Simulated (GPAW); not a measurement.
# MnAu (Pm-3m) in GPAW: single point with BLYP

Aim: the single point of MnAu with BLYP.

Everything below comes from runs of GPAW 26.7.0. Logs are shortened: lines on timing, memory, paths and dates and some standing lists are left out, and cuts for length are marked. The log counts tension as positive stress, the text compression.

### 1 Starting point

It takes space group Pm-3m (No. 221, cubic). The conventional cell has a = 3.208 Å, b = 3.208 Å, c = 3.208 Å, α = 90.00°, β = 90.00°, γ = 90.00°. Au (site symmetry m-3m) is surrounded by 8 Mn at 2.78 Å. Around Mn (site symmetry m-3m) lie 8 Au at 2.78 Å.

The cell comes from a database or a generator and needn't be the stable form of this composition.

### 2 Single point, BLYP, collinear spin, ferromagnetic start

run.py

```python
from ase.dft.bandgap import bandgap
from ase.io import read, write
from ase.units import GPa
from gpaw import GPAW, PW, setup_paths

setup_paths.insert(0, '.')

atoms = read('MnAu.cif')
atoms.set_initial_magnetic_moments([0.0, 4.0])

calc = GPAW(mode=PW(450),
            xc='BLYP',
            kpts={'size': (7, 7, 7), 'gamma': True},
            occupations={'name': 'fermi-dirac', 'width': 0.01},
            nbands=26,
            convergence={'density': 1e-05, 'energy': 1e-05},
            maxiter=150,
            txt='gpaw.txt')
atoms.calc = calc
energy = atoms.get_potential_energy()
forces = atoms.get_forces()
stress = atoms.get_stress()
calc.write('gs.gpw')
write('result.traj', atoms)
print(f'Energy: {energy:.6f} eV')
print('Forces (eV/A):')
print(forces.round(4))
print('Stress (GPa):', (stress / GPa).round(3))
print('Moments:', calc.get_magnetic_moments().round(3))
print('Fermi level:', round(calc.get_fermi_level(), 4), 'eV')
print(f'Gap: {bandgap(calc)[0]:.4f} eV, direct: {bandgap(calc, direct=True)[0]:.4f} eV')
```

MnAu.cif

```cif
data_MnAu
_cell_length_a 3.20775807
_cell_length_b 3.20775807
_cell_length_c 3.20775807
_cell_angle_alpha 90.00000000
_cell_angle_beta 90.00000000
_cell_angle_gamma 90.00000000
_space_group_name_H-M_alt 'P1'
_space_group_name_Hall 'P 1'
_space_group_IT_number 1
loop_
_space_group_symop_operation_xyz
'x,y,z'
loop_
_atom_site_label
_atom_site_type_symbol
_atom_site_symmetry_multiplicity
_atom_site_Wyckoff_symbol
_atom_site_fract_x
_atom_site_fract_y
_atom_site_fract_z
_atom_site_occupancy
Au1 Au 1 a 0.0000000000 0.0000000000 0.0000000000 1
Mn1 Mn 1 a 0.5000000000 0.5000000000 0.5000000000 1
```

Potentials or basis: PAW data sets generated in the run's folder for this functional, pw.

Started as:

```sh
$ gpaw-setup -f BLYP Au Mn
$ OMP_NUM_THREADS=1 python run.py
```

gpaw.txt:

```text
__  _  _
 | _ |_)|_||  |
 |__||  | ||/\| - 26.7.0

Input parameters:
  mode=PW(ecut=450.00000000000006),
  convergence={'density': 1e-05, 'energy': 1e-05},
  kpts=MonkhorstPack(size=(7, 7, 7), gamma=True),
  maxiter=150,
  nbands=26,
  occupations=Occupations(name='fermi-dirac', width=0.01),
  xc=XC(name='BLYP')

Diagonalizing LCAO Hamiltonian
Converting LCAO to pw mode
   .-------.
  /|       |
 * |       |
 | |  Mn   |
 | .-------.
 |/       /
 Au------*

Atoms  # Å, Bohr magnetons
|   | symbol |        x |        y |        z |    initial magnetic moments |
|---|--------|----------|----------|----------|-----------------------------|
| 0 |     Au | 0.000000 | 0.000000 | 0.000000 | ( 0.0000,  0.0000,  0.0000) |
| 1 |     Mn | 1.603879 | 1.603879 | 1.603879 | ( 0.0000,  0.0000,  4.0000) |

Unit cell  # Å
| periodic |        x |        y |        z |  lengths |    angles |
|----------|----------|----------|----------|----------|-----------|
|      yes | 3.207758 | 0.000000 | 0.000000 | 3.207758 | 90.000000 |
|      yes | 0.000000 | 3.207758 | 0.000000 | 3.207758 | 90.000000 |
|      yes | 0.000000 | 0.000000 | 3.207758 | 3.207758 | 90.000000 |

Number of symmetries: 48
Symmetry operations  # r_c * U_cc + t_c -> r_c
|    | kind |            matrix            |
|----|------|------------------------------|
|  0 |  E   |  1, 0, 0,  0, 1, 0,  0, 0, 1 |
|  1 |  σ   |  1, 0, 0,  0, 1, 0,  0, 0,-1 |
|  2 |  σ   |  1, 0, 0,  0, 0, 1,  0, 1, 0 |
|  3 |  C4  |  1, 0, 0,  0, 0, 1,  0,-1, 0 |
|  4 |  C4  |  1, 0, 0,  0, 0,-1,  0, 1, 0 |
|  5 |  σ   |  1, 0, 0,  0, 0,-1,  0,-1, 0 |
|  6 |  σ   |  1, 0, 0,  0,-1, 0,  0, 0, 1 |
|  7 |  C2  |  1, 0, 0,  0,-1, 0,  0, 0,-1 |
|  8 |  σ   |  0, 1, 0,  1, 0, 0,  0, 0, 1 |
|  9 |  C2  |  0, 1, 0,  1, 0, 0,  0, 0,-1 |
| 10 |  C3  |  0, 1, 0,  0, 0, 1,  1, 0, 0 |
| 11 |  S6  |  0, 1, 0,  0, 0, 1, -1, 0, 0 |
| 12 |  S6  |  0, 1, 0,  0, 0,-1,  1, 0, 0 |
| 13 |  C3  |  0, 1, 0,  0, 0,-1, -1, 0, 0 |
| 14 |  C4  |  0, 1, 0, -1, 0, 0,  0, 0, 1 |
| 15 |  S4  |  0, 1, 0, -1, 0, 0,  0, 0,-1 |
| 16 |  C3  |  0, 0, 1,  1, 0, 0,  0, 1, 0 |
| 17 |  S6  |  0, 0, 1,  1, 0, 0,  0,-1, 0 |
| 18 |  σ   |  0, 0, 1,  0, 1, 0,  1, 0, 0 |
| 19 |  C4  |  0, 0, 1,  0, 1, 0, -1, 0, 0 |
| 20 |  C2  |  0, 0, 1,  0,-1, 0,  1, 0, 0 |
| 21 |  S4  |  0, 0, 1,  0,-1, 0, -1, 0, 0 |
| 22 |  S6  |  0, 0, 1, -1, 0, 0,  0, 1, 0 |
| 23 |  C3  |  0, 0, 1, -1, 0, 0,  0,-1, 0 |
| 24 |  S6  |  0, 0,-1,  1, 0, 0,  0, 1, 0 |
| 25 |  C3  |  0, 0,-1,  1, 0, 0,  0,-1, 0 |
| 26 |  C4  |  0, 0,-1,  0, 1, 0,  1, 0, 0 |
| 27 |  σ   |  0, 0,-1,  0, 1, 0, -1, 0, 0 |
| 28 |  S4  |  0, 0,-1,  0,-1, 0,  1, 0, 0 |
| 29 |  C2  |  0, 0,-1,  0,-1, 0, -1, 0, 0 |
| 30 |  C3  |  0, 0,-1, -1, 0, 0,  0, 1, 0 |
| 31 |  S6  |  0, 0,-1, -1, 0, 0,  0,-1, 0 |
| 32 |  C4  |  0,-1, 0,  1, 0, 0,  0, 0, 1 |
| 33 |  S4  |  0,-1, 0,  1, 0, 0,  0, 0,-1 |
| 34 |  S6  |  0,-1, 0,  0, 0, 1,  1, 0, 0 |
| 35 |  C3  |  0,-1, 0,  0, 0, 1, -1, 0, 0 |
[... 106 lines left out ...]

eigensolver:
  PPCG
  Converge bands: occupied
  niter=2

density mixing:
  MSR1-Mixer
  Pratt-step length: 0.05
  Maximum mixing coefficient: 0.75
  Old densities: 10
  SVD Regularization: 0.005
  Good broyden scale: 1.0
  Trust region scale: 1.0
  Backstep threshold: 4.0
  History deletion threshold: 6.0
  Fourier metric: weight=20.0, sigma=0.015

occupation numbers:
  Fermi-Dirac:
    width: 0.0100  # eV

poisson solver:
  ecut: 3600.0000000000005  # eV

xc functional:
  name: BLYP with 2 nearest neighbor stencil

convergence criteria:
- Maximum integral of absolute [dens]ity change: 1e-05 electrons / valence electron
- Maximum [total energy] change in last 3 cyles: 1e-05 eV / valence electron
- Maximum integral of absolute [eigenst]ate change: 4e-08 eV^2 / valence electron
maximum number of iterations: 150

SCF iterations
|iter     | |      energy | eigst |  dens |  magmom |
|---------|-|-------------|-------|-------|---------|
|iter:   1| |  -12.495592 | -0.13 |       |  +4.0040|
|iter:   2| |  -11.483413 | -2.43 | -0.89 |  +3.9812|
|iter:   3| |  -10.873015 | -2.42 | -1.09 |  +3.9474|
|iter:   4| |  -10.787101 | -2.79 | -1.39 |  +3.9496|
|iter:   5| |  -10.794162 | -3.41 | -1.61 |  +4.0034|
|iter:   6| |  -10.803428 | -3.29 | -1.84 |  +4.0734|
|iter:   7| |  -10.803800 | -4.68 | -2.46 |  +4.0895|
|iter:   8| |  -10.803917 | -5.44 | -3.03 |  +4.1027|
|iter:   9| |  -10.803910c| -5.94 | -3.08 |  +4.1135|
|iter:  10| |  -10.803902c| -6.81 | -3.43 |  +4.1167|
|iter:  11| |  -10.803901c| -7.47c| -4.14 |  +4.1154|
|iter:  12| |  -10.803901c| -7.81c| -4.52 |  +4.1149|
|iter:  13| |  -10.803901c| -8.88c| -5.48c|  +4.1149|

Converged in 13 steps
Energy contributions relative to reference atoms: (reference = -548148.244248)

Energy contributions:
  Kinetic:           7.381954
  Coulomb:          -6.475905
  Zero:              0.266126
  External:          0.000000
  Xc:              -11.975715
  Entropy:          -0.000720
  Spinorbit:         0.000000
  ----------------------------
  Free energy:     -10.804261
  Extrapolated:    -10.803901

dipole moment: (-11.166918, -11.166918, -11.166918)  # |e|*Ang

Total magnetic moment: (0.000000, 0.000000, 4.114923)

Local magnetic moments
|        x |        y |        z |
|----------|----------|----------|
| 0.000000 | 0.000000 | 0.108897 |  # Au   0
| 0.000000 | 0.000000 | 3.780692 |  # Mn   1

Fermi level: 9.324
Eigenvalues  # (at kpt = [0.000, 0.000, 0.000])
| band index |      eig [eV] | occ [0-1] |      eig [eV] | occ [0-1] |
|------------|---------------|-----------|---------------|-----------|
|          0 |       -71.831 |     1.000 |       -67.677 |     1.000 |
|        ... |               |           |               |           |
|          5 |         3.047 |     1.000 |         3.354 |     1.000 |
|          6 |         3.047 |     1.000 |         3.354 |     1.000 |
|          7 |         4.923 |     1.000 |         5.278 |     1.000 |
|          8 |         4.923 |     1.000 |         5.278 |     1.000 |
|          9 |         4.923 |     1.000 |         5.278 |     1.000 |
|         10 |         6.959 |     1.000 |        10.082 |     0.000 |
|         11 |         6.959 |     1.000 |        10.082 |     0.000 |
|         12 |         7.877 |     1.000 |        11.019 |     0.000 |
|         13 |         7.877 |     1.000 |        11.019 |     0.000 |
|         14 |         7.877 |     1.000 |        11.019 |     0.000 |
|         15 |        15.701 |     0.000 |        16.071 |     0.000 |
|         16 |        15.701 |     0.000 |        16.071 |     0.000 |
|         17 |        15.701 |     0.000 |        16.071 |     0.000 |
|         18 |        20.767 |     0.000 |        21.852 |     0.000 |
|         19 |        23.051 |     0.000 |        24.125 |     0.000 |
|        ... |               |           |               |           |
|         25 |        33.270 |     0.000 |        34.258 |     0.000 |

No gap
No difference between direct/indirect transitions

Forces  # eV/Ang
|        x |        y |        z |
|----------|----------|----------|
| -0.00000 | -0.00000 | -0.00000 |  # Au   0
|  0.00000 |  0.00000 |  0.00000 |  # Mn   1

Stress tensor  # eV/Ang^3
|         x |         y |         z |
|-----------|-----------|-----------|
| -0.049355 | -0.000000 |  0.000000 |
| -0.000000 | -0.049355 |  0.000000 |
|  0.000000 |  0.000000 | -0.049355 |

# Writing to gs.gpw (mode='')
```

stdout:

```text
Energy: -10.803901 eV
Forces (eV/A):
[[-0. -0. -0.]
 [ 0.  0.  0.]]
Stress (GPa): [-7.907 -7.907 -7.907  0.     0.    -0.   ]
Moments: [0.109 3.781]
Fermi level: 9.3243 eV
Gap: 0.0000 eV, direct: 0.0000 eV
```

Wall time 23 s (1 thread of Arm Neoverse V1, shared host); peak memory 0.15 GiB.

What came out:

| Property | Result |
| --- | --- |
| Free energy | -10.8043 eV |
| Pressure | 7.9 GPa |
| Band gap on the k mesh | none (metal or under the smearing width) |
| Net moment | 4.11 μB per cell |
| Site moments | Au +0.11; Mn +3.78 μB |

Caveat: with these Cu and Au data sets, volumes or pressures lay over 1.5 % or 2 GPa off other programs in two to four cells of ten; the cutoff is short for stress and forces, so pressures can be off by a GPa or more.
